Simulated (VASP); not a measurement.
Crystal: LaTe.

```
La Te
1.0
     0.00000    3.21800    3.21800
     3.21800    0.00000    3.21800
     3.21800    3.21800    0.00000
La Te
1 1
Direct
  0.00000 0.00000 0.00000
  0.50000 0.50000 0.50000
```

* Program: VASP 6.6.1
* Task: relaxation of cell and atoms
* Functional: PBEsol
* Dispersion: D3(BJ)
* Potentials or basis: VASP PAW PBE potentials, release 64 (La, Te)
* Cutoff: 600 eV
* k mesh: 7 × 7 × 7
* Occupations: fermi-dirac, width 0.05 eV
* Spin: no spin polarisation

At the start: pressure -3.7 GPa; volume 33.32 Å³/atom.

Problem. Where does the relaxation end?

Solution. Over 3 steps the energy falls by 24.1 meV/atom and the volume is 31.35 Å³/atom (-5.9 %); space group Fm-3m (No. 225, to 0.05 Å).

The path:
```
step  energy change (eV)  largest force (eV/Å)  pressure (GPa)  volume (Å³)
   1              0.0000                0.0000           -3.67        66.65
   2             -0.0121                0.0000            3.89        59.55
   3             -0.0483                0.0000           -0.03        62.69
```

Final structure:
```
La Te
1.0
     0.00000    3.15303    3.15303
     3.15303    0.00000    3.15303
     3.15303    3.15303    0.00000
La Te
1 1
Direct
  0.00000 0.00000 0.00000
  0.50000 0.50000 0.50000
```

Caveat: the PAW data sets were made with another functional, which shifts forces and pressure a little; pairwise dispersion overbinds metals, which lowers pressure and volume.

Cost: the PBEsol+D3(BJ) cell relaxation behind this (2 atoms in its input) took 5.4 min on one MPI rank of AMD EPYC 7R43 (Zen 3). The command was `mpirun -np 1 vasp_std > vasp.out`. The host was shared, so the time is rough.
